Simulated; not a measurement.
## AlHO₂: 17O NMR of the central transition

Cell: a computed structure from the Materials Project (it need not be an observed phase).

Space group Pnma (No. 62); a = 8.4003, b = 2.8444, c = 4.8698 Å.

```csv
site,Wyckoff,site symmetry,x,y,z
Al,4c,.m.,0.6473,0.2500,0.3885
H,4c,.m.,0.9240,0.7500,0.3663
O9,4c,.m.,0.0011,0.7500,0.2095
O13,4c,.m.,0.2603,0.7500,0.9572
```

One atom of each set is listed.

Method: Kohn–Sham DFT, r2SCAN, plane waves and PAW, scalar-relativistic, 500 eV cutoff, Γ-centred 3×7×4 k-points, Fermi–Dirac smearing 0.02 eV.

17O has I = 5/2 and Q = -25.58 mb (Pyykkö 2018); at 14.1 T its Larmor frequency is ν₀ = 81.4 MHz. Only the quadrupole interaction is simulated: positions count from each site's isotropic chemical shift, and J coupling is left out, as are shift anisotropy and dipolar coupling, which fast spinning averages.

(1) Simulate the second-order pattern (fast magic-angle spinning, Gaussian broadening 0.1 kHz) of site O9 (1 H at 1.00 Å, 3 Al at 1.94–2.00 Å).

Results:

(1) The calculation gives C_Q = -5.37 MHz and η = 0.05, so ν_Q = 0.806 MHz and the centre of gravity lies at -26.1 ppm (-2.13 kHz).

| offset (kHz) | height |
| --- | --- |
| -5.507 | 0 |
| -5.287 | 3 |
| -5.066 | 5 |
| -4.846 | 5 |
| -4.625 | 5 |
| -4.405 | 5 |
| -4.185 | 6 |
| -3.964 | 6 |
| -3.744 | 6 |
| -3.523 | 8 |
| -3.303 | 74 |
| -3.082 | 56 |
| -2.862 | 43 |
| -2.641 | 38 |
| -2.421 | 36 |
| -2.200 | 35 |
| -1.980 | 36 |
| -1.759 | 37 |
| -1.539 | 40 |
| -1.318 | 46 |
| -1.098 | 58 |
| -0.877 | 100 |
| -0.657 | 33 |
| -0.437 | 0 |

At O9 V_zz points along its shortest bond, to H (within 2°).

Cost: the run behind this (16 atoms in its input) took 28 s of wall time on one thread of Arm Neoverse V1. Launch command: `dft run input.yaml --threads 1 --pin off --max-ram 2560MiB --backend cpu --events-out ev --progress --plain --runs-dir out`. The host was shared, and the program was a development build.
